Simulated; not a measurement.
The system is TiPd.

```xyz
4
Lattice="4.5705 0.0000 0.0000 0.0000 2.7751 0.0000 0.0000 0.0000 4.8758" Properties=species:S:1:pos:R:3 pbc="T T T"
Pd    3.4278    1.3875    3.9659
Pd    1.1426    1.3875    0.9098
Ti    3.4278    0.0000    1.4507
Ti    1.1426    0.0000    3.4251
```

The cell comes from a database or a generator and needn't be the stable form of this composition.

Base run:

```yaml
Program: an electronic-structure code
Functional: r2SCAN
Potentials_or_basis: all-electron LAPW, scalar-relativistic
Cutoff: 243 eV
Density_cutoff: 972 eV
Basis_error_allowed: 0.002 eV/atom
k_mesh: 6 × 10 × 6
Occupations: fermi-dirac, width 0.05 eV
Spin: no spin polarisation
```

Its results: pressure -0.4 GPa; largest force 0.038 eV/Å.

Q: The run is repeated on the same cell with these changes: functional from r2SCAN to LDA. What comes out?

A: Pressure -9.0 GPa; largest force 0.058 eV/Å.

Not every run made on this cell is shown here.

Wall times with 4 atoms in the input: LDA band structure, 55 s; r2SCAN band structure, 62 s. They ran on 2 threads of Arm Neoverse V1. This isn't a like-for-like benchmark. The hosts were shared, so the times are rough. The program was a development build.
